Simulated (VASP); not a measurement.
# TiNi (P2_1/m) in VASP: reference runs

Reference runs on TiNi: the cell as given and a disturbed copy.

Program: VASP 6.6.1. These are calculated values, not measurements. Logs are shortened: lines on timing, memory, paths and dates and some standing lists are left out, and cuts for length are marked.

## 1. Starting point

Symmetry: P2_1/m, No. 11, monoclinic system. Conventional cell: a = 2.884 Å, b = 4.106 Å, c = 4.667 Å, α = 90.00°, β = 97.94°, γ = 90.00°. Around Ni (site symmetry m) lie 7 Ti at 2.51 to 2.62 Å and 4 Ni at 2.61 to 2.88 Å. Ti (site symmetry m) has 7 Ni at 2.51 to 2.62 Å and 2 Ti at 2.88 Å as nearest neighbours.

## 2. Single point, PBE, collinear spin, ferromagnetic start

INCAR reads:

```
SYSTEM = TiNi
ALGO = Normal
EDIFF = 1E-7
ENCUT = 520
GGA = PE
ISIF = 2
ISMEAR = -1
ISPIN = 2
LASPH = .True.
LCHARG = .False.
LMAXMIX = 4
LORBIT = 11
LREAL = .False.
LWAVE = .False.
MAGMOM = 1 1 1 1
NBANDS = 34
NELM = 120
PREC = Accurate
SIGMA = 0.05
```

KPOINTS reads:

```
k-points
0
Gamma
  9 7 6
  0 0 0
```

POSCAR reads:

```
TiNi
1.0
    2.8837000000      0.0000000000      0.0000000000
    0.0000000000      4.1062000000      0.0000000000
   -0.6445746915      0.0000000000      4.6226773873
Ni Ti
2 2
Direct
    0.0387000000      0.7500000000      0.1748000000
    0.9613000000      0.2500000000      0.8252000000
    0.5887000000      0.2500000000      0.2816000000
    0.4113000000      0.7500000000      0.7184000000
```

Potentials or basis: VASP PAW PBE potentials, release 64 (Ni, Ti_sv).

Run with:

```sh
cat potpaw_PBE.64/Ni/POTCAR potpaw_PBE.64/Ti_sv/POTCAR > POTCAR
mpirun -np 1 vasp_std > vasp.out
```

OUTCAR:

```text
SYSTEM = TiNi
   EDIFF = 1E-7
   ENCUT = 520
   GGA = PE
   ISIF = 2
   ISMEAR = -1
   ISPIN = 2
   LASPH = .True.
   LORBIT = 11
   LREAL = .False.
   NELM = 120
   PREC = Accurate

 ion  position               nearest neighbor table
   1  0.039  0.750  0.175-   4 2.51   3 2.52   3 2.52   4 2.60   3 2.60   3 2.60   2 2.61   2 2.61
                             4 2.62
   2  0.961  0.250  0.825-   3 2.51   4 2.52   4 2.52   3 2.60   4 2.60   4 2.60   1 2.61   1 2.61
                             3 2.62
   3  0.589  0.250  0.282-   2 2.51   1 2.52   1 2.52   2 2.60   1 2.60   1 2.60   2 2.62
   4  0.411  0.750  0.718-   1 2.51   2 2.52   2 2.52   1 2.60   2 2.60   2 2.60   1 2.62

  LATTYP: Found a simple monoclinic cell.
 ALAT       =     2.8837000000
 B/A-ratio  =     1.4239345286
 C/A-ratio  =     1.6185456185
 COS(beta)  =    -0.1381014465

  Lattice vectors:

 A1 = (   2.8837000000,   0.0000000000,   0.0000000000)
 A2 = (   0.0000000000,   4.1062000000,   0.0000000000)
 A3 = (  -0.6445746915,   0.0000000000,   4.6226773873)

Analysis of symmetry for initial positions (statically):
=====================================================================
 Subroutine PRICEL returns:
 Original cell was already a primitive cell.

 Routine SETGRP: Setting up the symmetry group for a
 simple monoclinic supercell.

 Subroutine GETGRP returns: Found  4 space group operations
 (whereof  2 operations were pure point group operations)
 out of a pool of  4 trial point group operations.

The static configuration has the point symmetry S_2 .
 The point group associated with its full space group is C_2h.

Analysis of symmetry for dynamics (positions and initial velocities):
=====================================================================
 Subroutine PRICEL returns:
 Original cell was already a primitive cell.

 Routine SETGRP: Setting up the symmetry group for a
 simple monoclinic supercell.

 Subroutine GETGRP returns: Found  4 space group operations
 (whereof  2 operations were pure point group operations)
 out of a pool of  4 trial point group operations.

The dynamic configuration has the point symmetry S_2 .
 The point group associated with its full space group is C_2h.

Analysis of structural, dynamic, and magnetic symmetry:
=====================================================================
 Subroutine PRICEL returns:
 Original cell was already a primitive cell.

 Routine SETGRP: Setting up the symmetry group for a
 simple monoclinic supercell.

 Subroutine GETGRP returns: Found  4 space group operations
[... 137 lines left out ...]
   LEPSILON=     F    determine dielectric tensor
   LRPA    =     F    only Hartree local field effects (RPA)
 spin polarized calculation
  energy-cutoff  :      520.00
  volume of cell :       54.74
 maximum number of plane-waves:      1495
 NGX is ok and might be reduce to    24
   NGX = 11   NGY = 15   NGZ = 17

 number of electron      44.0000010 magnetization       0.0000936

 number of electron      44.0000010 magnetization      -0.0000162

 Free energy of the ion-electron system (eV)
  ---------------------------------------------------
  ext. energy  EPLUGINS =         0.00000000
  ---------------------------------------------------
  free energy    TOTEN  =       -28.20707682 eV

  energy without entropy =      -28.17925621  energy(sigma->0) =      -28.19316651

 E-fermi :   9.1883     XC(G=0): -12.3429

 val. band max:        9.1859028455   @ k =   0.3333   0.2857   0.5000
 cond. band min:       9.1918872854   @ k =   0.0000   0.1429   0.1667
 fundamental gap:      0.0059844400
 Fermi energy:         9.1882931841

 spin component 1

 k-point     1 :       0.0000    0.0000    0.0000
  band No.  band energies     occupation
      1     -47.9134      1.00000
      2     -47.8730      1.00000
      3     -24.2271      1.00000
      4     -24.1973      1.00000
      5     -24.0688      1.00000
      6     -24.0194      1.00000
[... 877 lines left out ...]
     33      17.4002      0.00000
     34      18.4919      0.00000

 [... further k-points ...]

 spin component 2

 k-point     1 :       0.0000    0.0000    0.0000
  band No.  band energies     occupation
      1     -47.9134      1.00000
      2     -47.8730      1.00000
      3     -24.2271      1.00000
      4     -24.1973      1.00000
      5     -24.0688      1.00000
      6     -24.0194      1.00000
[... 877 lines left out ...]
     33      17.4001      0.00000
     34      18.4919      0.00000

 [... further k-points ...]

------------------------ aborting loop because EDIFF is reached ----------------------------------------

  FORCE on cell =-STRESS in cart. coord.  units (eV):
  Direction    XX          YY          ZZ          XY          YZ          ZX
  --------------------------------------------------------------------------------------
  -------------------------------------------------------------------------------------
  Total        0.6651627     -0.1285741      0.1659141      0.0000000      0.0000000     -0.2375091
  in kB       19.4694952     -3.7633990      4.8563513      0.0000000      0.0000000     -6.9519564
  external PRESSURE =       6.8541492 kB  Pullay stress =       0.0000000 kB

 VOLUME and BASIS-vectors are now :
 -----------------------------------------------------------------------------
  energy-cutoff  :      520.00
  volume of cell :       54.74
      direct lattice vectors                 reciprocal lattice vectors
     2.883700000  0.000000000  0.000000000     0.346776710  0.000000000  0.048353686
     0.000000000  4.106200000  0.000000000     0.000000000  0.243534168  0.000000000
    -0.644574692  0.000000000  4.622677387     0.000000000  0.000000000  0.216324852

 POSITION                                       TOTAL-FORCE (eV/Angst)
 -----------------------------------------------------------------------------------
     -0.00107      3.07965      0.80804         0.068112     -0.000000     -0.027376
      2.24020      1.02655      3.81463        -0.068112      0.000000      0.027376
      1.51612      1.02655      1.30175        -0.071930      0.000000      0.093241
      0.72300      3.07965      3.32093         0.071930     -0.000000     -0.093241
 -----------------------------------------------------------------------------------
    total drift:                               -0.000000     -0.000000      0.000000

  FREE ENERGIE OF THE ION-ELECTRON SYSTEM (eV)
  ---------------------------------------------------
  free  energy   TOTEN  =       -28.2070768195 eV

  energy  without entropy=      -28.1792562051  energy(sigma->0) =      -28.19316651

 total charge

# of ion       s       p       d       tot
------------------------------------------
    1        0.580   0.510   8.307   9.398
    2        0.580   0.510   8.307   9.398
    3        2.235   6.155   1.855  10.245
    4        2.235   6.155   1.855  10.245
--------------------------------------------------
tot          5.631  13.331  20.324  39.286

 magnetization (x)

# of ion       s       p       d       tot
------------------------------------------
    1       -0.000  -0.000   0.000  -0.000
    2       -0.000  -0.000   0.000  -0.000
    3       -0.000  -0.000   0.000  -0.000
    4       -0.000  -0.000   0.000  -0.000
--------------------------------------------------
tot         -0.000  -0.000   0.000  -0.000
```

stdout:

```text
POSCAR found type information on POSCAR NiTi
 POSCAR found :  2 types and       4 ions
 scaLAPACK will be used
 LDA part: xc-table for (Slater+PW92), standard interpolation
 POSCAR, INCAR and KPOINTS ok, starting setup
 FFT: planning ... GRIDC
 FFT: planning ... GRID_SOFT
 FFT: planning ... GRID
 WAVECAR not read
 entering main loop
```

Run time: 6.4 min. Hardware: 1 thread of Intel Xeon Platinum 8488C (Sapphire Rapids), shared host; peak memory 0.4 GiB.

What came out:

| Item | Value |
| --- | --- |
| Free energy | -28.2071 eV |
| Pressure | 0.7 GPa |
| Largest force | 0.118 eV/Å |
| Band gap on the k mesh | none (metal or under the smearing width) |
| Net moment | 0.00 μB per cell |
| Valence electrons inside the program's atomic spheres | Ni 9.40; Ti 10.24 |

Forces in eV/Å, atoms in the order of the input:
```
Ni   0.068  0.000 -0.027
Ni  -0.068  0.000  0.027
Ti  -0.072  0.000  0.093
Ti   0.072  0.000 -0.093
```

## 3. Single point, PBE, collinear spin, ferromagnetic start (atoms moved at random, drawn with an rms of 0.05 Å)

INCAR reads:

```
ALGO = Normal
EDIFF = 1E-7
ENCUT = 520
GGA = PE
ISIF = 2
ISMEAR = -1
ISPIN = 2
LASPH = T
LCHARG = F
LMAXMIX = 4
LORBIT = 11
LREAL = F
LWAVE = F
MAGMOM = 1 1 1 1
NBANDS = 34
NELM = 100
PREC = Accurate
SIGMA = 0.05
```

KPOINTS reads:

```
k-points
0
Gamma
  9 7 6
```

POSCAR reads:

```
TiNi
1.0
    2.8837000000      0.0000000000      0.0000000000
    0.0000000000      4.1062000000      0.0000000000
   -0.6445746915      0.0000000000      4.6226773873
Ni Ti
2 2
Direct
    0.0608580000      0.7601770000      0.1736790000
    0.9583100000      0.2428890000      0.8299280000
    0.5762890000      0.2449520000      0.2760150000
    0.4038650000      0.7445350000      0.7096170000
```

Potentials or basis: VASP PAW PBE potentials, release 64 (Ni, Ti_sv).

Run with:

```sh
cat potpaw_PBE.64/Ni/POTCAR potpaw_PBE.64/Ti_sv/POTCAR > POTCAR
mpirun -np 1 vasp_std > vasp.out
```

OUTCAR:

```text
EDIFF = 1E-7
   ENCUT = 520
   GGA = PE
   ISIF = 2
   ISMEAR = -1
   ISPIN = 2
   LASPH = T
   LORBIT = 11
   LREAL = F
   NELM = 100
   PREC = Accurate

 ion  position               nearest neighbor table
   1  0.061  0.760  0.174-   3 2.49   4 2.50   3 2.52   2 2.54   4 2.56   3 2.59   3 2.62   2 2.65
                             4 2.67
   2  0.958  0.243  0.830-   3 2.49   4 2.52   4 2.53   1 2.54   3 2.55   4 2.61   4 2.62   1 2.65
                             3 2.67
   3  0.576  0.245  0.276-   2 2.49   1 2.49   1 2.52   2 2.55   1 2.59   1 2.62   2 2.67
   4  0.404  0.745  0.710-   1 2.50   2 2.52   2 2.53   1 2.56   2 2.61   2 2.62   1 2.67

  LATTYP: Found a simple monoclinic cell.
 ALAT       =     2.8837000000
 B/A-ratio  =     1.4239345286
 C/A-ratio  =     1.6185456185
 COS(beta)  =    -0.1381014465

  Lattice vectors:

 A1 = (   2.8837000000,   0.0000000000,   0.0000000000)
 A2 = (   0.0000000000,   4.1062000000,   0.0000000000)
 A3 = (  -0.6445746915,   0.0000000000,   4.6226773873)

Analysis of symmetry for initial positions (statically):
=====================================================================
 Subroutine PRICEL returns:
 Original cell was already a primitive cell.

 Routine SETGRP: Setting up the symmetry group for a
 simple monoclinic supercell.

 Subroutine GETGRP returns: Found  1 space group operations
 (whereof  1 operations were pure point group operations)
 out of a pool of  4 trial point group operations.

The static configuration has the point symmetry C_1 .

Analysis of symmetry for dynamics (positions and initial velocities):
=====================================================================
 Subroutine PRICEL returns:
 Original cell was already a primitive cell.

 Routine SETGRP: Setting up the symmetry group for a
 simple monoclinic supercell.

 Subroutine GETGRP returns: Found  1 space group operations
 (whereof  1 operations were pure point group operations)
 out of a pool of  4 trial point group operations.

The dynamic configuration has the point symmetry C_1 .

Analysis of structural, dynamic, and magnetic symmetry:
=====================================================================
 Subroutine PRICEL returns:
 Original cell was already a primitive cell.

 Routine SETGRP: Setting up the symmetry group for a
 simple monoclinic supercell.

 Subroutine GETGRP returns: Found  1 space group operations
 (whereof  1 operations were pure point group operations)
 out of a pool of  4 trial point group operations.

The overall configuration has the point symmetry C_1 .

 Subroutine INISYM returns: Found  1 space group operations
 (whereof  1 operations are pure point group operations),
 and found     1 'primitive' translations

----------------------------------------------------------------------------------------

                                     Primitive cell

  volume of cell :      54.7373

  direct lattice vectors                    reciprocal lattice vectors
     2.883700000  0.000000000  0.000000000     0.346776710  0.000000000  0.048353686
[... 86 lines left out ...]
   LSORBIT =      F    spin-orbit coupling
   LASPH  =      T    aspherical Exc in radial PAW
   ENCUT  =  520.0 eV  38.22 Ry    6.18 a.u.   5.36  7.63  8.68*2*pi/ulx,y,z
   NELM   =    100;   NELMIN=  2; NELMDL= -5     # of ELM steps
   EDIFF  = 0.1E-06   stopping-criterion for ELM
   LREAL  =      F    real-space projection
   EDIFFG = 0.1E-05   stopping-criterion for IOM
   NSW    =      0    number of steps for IOM
   IBRION =     -1    ionic relax: 0-MD 1-quasi-New 2-CG
   NFREE  =      0    steps in history (QN), initial steepest desc. (CG)
   ISIF   =      2    stress and relaxation
   ISYM   =      2    0-nonsym 1-usesym 2-fastsym
   POTIM  = 0.5000    time-step for ionic-motion
   TEBEG  =    0.0;   TEEND  =   0.0 temperature during run
   PSTRESS=    0.0 pullay stress
   NELECT =      44.0000    total number of electrons
   NUPDOWN=      -1.0000    fix difference up-down
   EMIN   =  10.00;   EMAX   =-10.00  energy-range for DOS
   EFERMI =   0.00;   METHOD = LEGACY
   ISMEAR =    -1;   SIGMA  =   0.05  broadening in eV -4-tet -1-fermi 0-gaus
   EFERMI_NEDOS =   21; number of points for ismear=-14 and -15
   IALGO  =     38    algorithm
   IMIX   =      4    mixing-type and parameters
     AMIX     =   0.40;   BMIX     =  1.00
     AMIX_MAG =   1.60;   BMIX_MAG =  1.00
  volume/ion in A,a.u.               =      13.68        92.35
  Fermi-wavevector in a.u.,A,eV,Ry     =   1.522175  2.876493 31.524910  2.317015
  Thomas-Fermi vector in A             =   2.630790
   LORBIT       =     11    0 simple, 1 ext, 2 COOP (PROOUT), +10 PAW based schemes
   GGA     = PE    functional components
   LHFCALC =     F    Hartree Fock is set to
   AEXX    =    0.0000 exact exchange contribution
   IVDW    =     0    specifies the selected vdW correction
   LEPSILON=     F    determine dielectric tensor
   LRPA    =     F    only Hartree local field effects (RPA)
 spin polarized calculation
  energy-cutoff  :      520.00
  volume of cell :       54.74
 maximum number of plane-waves:      1495
 NGX is ok and might be reduce to    24
   NGX = 11   NGY = 15   NGZ = 17

 number of electron      43.9999989 magnetization       0.0000123

 number of electron      43.9999989 magnetization      -0.0000206

 Free energy of the ion-electron system (eV)
  ---------------------------------------------------
  ext. energy  EPLUGINS =         0.00000000
  ---------------------------------------------------
  free energy    TOTEN  =       -28.17276083 eV

  energy without entropy =      -28.14656813  energy(sigma->0) =      -28.15966448

 E-fermi :   9.1813     XC(G=0): -12.3397

 val. band max:        9.1805896959   @ k =   0.0000   0.1429  -0.1667
 cond. band min:       9.1819583628   @ k =  -0.4444   0.2857  -0.3333
 fundamental gap:      0.0013686669
 Fermi energy:         9.1812659251

 spin component 1

 k-point     1 :       0.0000    0.0000    0.0000
  band No.  band energies     occupation
      1     -47.9089      1.00000
      2     -47.8671      1.00000
      3     -24.2234      1.00000
      4     -24.1960      1.00000
      5     -24.0596      1.00000
      6     -24.0174      1.00000
[... 877 lines left out ...]
     33      16.7735      0.00000
     34      16.9544      0.00000

 [... further k-points ...]

 spin component 2

 k-point     1 :       0.0000    0.0000    0.0000
  band No.  band energies     occupation
      1     -47.9089      1.00000
      2     -47.8671      1.00000
      3     -24.2234      1.00000
      4     -24.1960      1.00000
      5     -24.0596      1.00000
      6     -24.0174      1.00000
[... 877 lines left out ...]
     33      16.7735      0.00000
     34      16.9544      0.00000

 [... further k-points ...]

------------------------ aborting loop because EDIFF is reached ----------------------------------------

  FORCE on cell =-STRESS in cart. coord.  units (eV):
  Direction    XX          YY          ZZ          XY          YZ          ZX
  --------------------------------------------------------------------------------------
  -------------------------------------------------------------------------------------
  Total        0.8022269     -0.0423094      0.3993152     -0.0035028     -0.1756716     -0.3528762
  in kB       23.4814035     -1.2384075     11.6880672     -0.1025290     -5.1419561    -10.3287849
  external PRESSURE =      11.3103544 kB  Pullay stress =       0.0000000 kB

 VOLUME and BASIS-vectors are now :
 -----------------------------------------------------------------------------
  energy-cutoff  :      520.00
  volume of cell :       54.74
      direct lattice vectors                 reciprocal lattice vectors
     2.883700000  0.000000000  0.000000000     0.346776710  0.000000000  0.048353686
     0.000000000  4.106200000  0.000000000     0.000000000  0.243534168  0.000000000
    -0.644574692  0.000000000  4.622677387     0.000000000  0.000000000  0.216324852

 POSITION                                       TOTAL-FORCE (eV/Angst)
 -----------------------------------------------------------------------------------
      0.06355      3.12144      0.80286        -0.340773     -0.435577     -0.074954
      2.22853      0.99735      3.83649        -0.085292      0.209401     -0.290363
      1.48393      1.00582      1.27593         0.252894      0.208679      0.198885
      0.70722      3.05721      3.28033         0.173171      0.017497      0.166432
 -----------------------------------------------------------------------------------
    total drift:                                0.000030      0.000828      0.000418

  FREE ENERGIE OF THE ION-ELECTRON SYSTEM (eV)
  ---------------------------------------------------
  free  energy   TOTEN  =       -28.1727608271 eV

  energy  without entropy=      -28.1465681346  energy(sigma->0) =      -28.15966448

 total charge

# of ion       s       p       d       tot
------------------------------------------
    1        0.584   0.514   8.309   9.407
    2        0.581   0.512   8.307   9.400
    3        2.237   6.157   1.861  10.256
    4        2.235   6.153   1.855  10.243
--------------------------------------------------
tot          5.637  13.336  20.332  39.306

 magnetization (x)

# of ion       s       p       d       tot
------------------------------------------
    1       -0.000  -0.000  -0.000  -0.000
    2       -0.000  -0.000  -0.000  -0.000
    3       -0.000  -0.000   0.000   0.000
    4       -0.000   0.000   0.000   0.000
--------------------------------------------------
tot         -0.000  -0.000  -0.000  -0.000
```

OSZICAR:

```text
N       E                     dE             d eps       ncg     rms          rms(c)
DAV:   1     0.445397499386E+03    0.44540E+03   -0.20684E+04 25968   0.174E+03
DAV:   2     0.196131485423E+02   -0.42578E+03   -0.40985E+03 25958   0.441E+02
DAV:   3    -0.280808238041E+02   -0.47694E+02   -0.45896E+02 38406   0.142E+02
DAV:   4    -0.321476132024E+02   -0.40668E+01   -0.39986E+01 36606   0.346E+01
[... 12 lines left out ...]
DAV:  17    -0.281727626115E+02    0.27240E-05   -0.86999E-06 28854   0.215E-02    0.134E-02
DAV:  18    -0.281727611397E+02    0.14718E-05   -0.14628E-06 36906   0.118E-02    0.416E-03
DAV:  19    -0.281727608032E+02    0.33649E-06   -0.35960E-07 22980   0.601E-03    0.131E-03
DAV:  20    -0.281727608271E+02   -0.23892E-07   -0.49290E-08 14172   0.203E-03
   1 F= -.28172761E+02 E0= -.28159664E+02  d E =-.261927E-01  mag=    -0.0000
```

Run time: 12 min. Hardware: 1 thread of Intel Xeon Platinum 8488C (Sapphire Rapids), shared host; peak memory 0.56 GiB.

Results:

* Free energy: -28.1728 eV
* Pressure: 1.1 GPa
* Largest force: 0.558 eV/Å
* Band gap on the k mesh: none (metal or under the smearing width)
* Net moment: 0.00 μB per cell
* Valence electrons inside the program's atomic spheres: Ni 9.41, 9.40; Ti 10.26, 10.24

Forces in eV/Å, atoms in the order of the input:
```
Ni  -0.341 -0.436 -0.075
Ni  -0.085  0.209 -0.290
Ti   0.253  0.209  0.199
Ti   0.173  0.017  0.166
```

Stress tensor (GPa, compression positive):
```
 2.35 -0.01 -1.03
-0.01 -0.12 -0.51
-1.03 -0.51  1.17
```
